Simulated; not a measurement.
The system is SnP.

```
CELL_PARAMETERS angstrom
-1.97024 1.97024 3.11391
1.97024 -1.97024 3.11391
1.97024 1.97024 -3.11391
ATOMIC_POSITIONS crystal
Sn 0.00061 0.00061 0.00000
P 0.57139 0.57139 0.00000
```

The cell comes from a database or a generator and needn't be the stable form of this composition.

The cell isn't the ideal one: volume scaled by 1.08.

```yaml
Program: an electronic-structure code
Task: relaxation of cell and atoms
Functional: LDA
Potentials_or_basis: all-electron LAPW, scalar-relativistic
Basis_error_allowed: 0.001 eV/atom
k_mesh: 10 × 10 × 10
Occupations: tetrahedron
Spin: collinear spin, ferromagnetic start
Starting_moments: "[0.5, 0.0] μB"
```

At the start: volume 24.18 Å³/atom.

**Question.** Where does the relaxation end?

**Answer.** Over 6 steps the energy falls by 71.8 meV/atom and the volume is 21.25 Å³/atom (-12.1 %); space group I4mm (No. 107, to 0.05 Å); moment 0.00 μB per cell.

The path:
| step | energy change (eV) | largest force (eV/Å) | volume (Å³) |
| --- | --- | --- | --- |
| 1 | 0.0000 | 0.1497 | 48.35 |
| 2 | -0.1344 | 0.0708 | 42.12 |
| 3 | -0.1433 | 0.0253 | 42.70 |
| 4 | -0.1436 | 0.0103 | 42.49 |
| 5 | -0.1436 | 0.0021 | 42.50 |
| 6 | -0.1436 | 0.0020 | 42.50 |

Final structure:
```xyz
2
Lattice="-1.8972 1.8972 2.9517 1.8972 -1.8972 2.9517 1.8972 1.8972 -2.9517" Properties=species:S:1:pos:R:3 pbc="T T T"
Sn    0.0000    0.0000    0.0322
P     0.0000    0.0000    3.3445
```

Caveat: with tetrahedron occupations forces and stress needn't match the slope of the energy; the starting moments weren't kept.

Cost: the LDA cell relaxation behind this (2 atoms in its input) took 4 min on one thread of Intel Xeon at 2.7 GHz, with a peak memory of 0.54 GiB. The command was `dft run input.yaml --threads 1 --pin off --max-ram 3072MiB --backend cpu --events-out ev --progress --plain --runs-dir out`. The host was shared, and the program was a development build.
